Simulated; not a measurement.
Two inputs for ZnH4C2O6

Cell: a Materials Project structure (computed, not necessarily an observed phase), atoms as given.

Space group C2/c (No. 15); a = 12.2313, b = 5.5134, c = 9.7807 Å, β = 127.46°.

```csv
site,Wyckoff,site symmetry,x,y,z
Zn,4e,2,0.5000,0.0733,0.2500
H3,8f,1,0.7590,0.1144,0.3491
H5,8f,1,0.6564,0.1490,0.1430
C,8f,1,0.4489,0.5744,0.1495
O15,8f,1,0.3297,0.9377,0.7588
O16,8f,1,0.4095,0.3700,0.0743
O21,8f,1,0.5880,0.7786,0.4249
```

One atom of each set is listed; the run and its k-mesh use a cell of 26 atoms with edges of 6.71, 6.71, 9.78 Å.

Reference run. Method: Kohn–Sham DFT, PBE, plane waves and PAW, scalar-relativistic, 420 eV cutoff, Γ-centred 6×6×4 k-points, Fermi–Dirac smearing 0.05 eV.

Task: The input is changed as follows: `accuracy`: not typed → high; `kpoints.mp_grid.grid`: [6, 6, 4] → [3, 3, 2]; `basis.ecutwfc`: not typed → 58.8 Ry. What happens to V_zz (10²¹ V/m²) and η?

Result: 

```csv
site,V_zz reference,η reference,V_zz changed,η changed
Zn,3.54,0.72,3.54,0.72
H3,3.28,0.11,3.22,0.11
H5,3.28,0.11,3.22,0.11
C,3.12,0.37,3.14,0.36
O15,-13.10,0.74,-13.09,0.74
O16,-10.05,0.82,-10.05,0.82
O21,-10.23,0.82,-10.24,0.82
```

The largest change of V_zz is on H5, from 3.28 to 3.22. In per cent, |V_zz| changes by 0 on Zn, -2 on H, +1 on C, 0 on O (all sites that start above 0.5). SCF iterations: 9 and 12. In the changed run the k-mesh is coarser than the standard one, yet the gradients stay close to the reference.

On the reference run: The largest force is 0.3 eV/Å, so the atoms aren't at the calculated equilibrium and relaxing them would move these values. The lattice is static: at room temperature water may turn and average the couplings of its hydrogen.

Timing: of two timed runs behind this (inputs of 26 atoms), the shorter took 59 s of wall time and the longer 85 s, on one thread of Arm Neoverse V2. Launch command: `dft run input.yaml --threads 1 --pin off --max-ram 2560MiB --backend cpu --events-out ev --progress --plain --runs-dir out`. The hosts were shared, and the program was a development build.
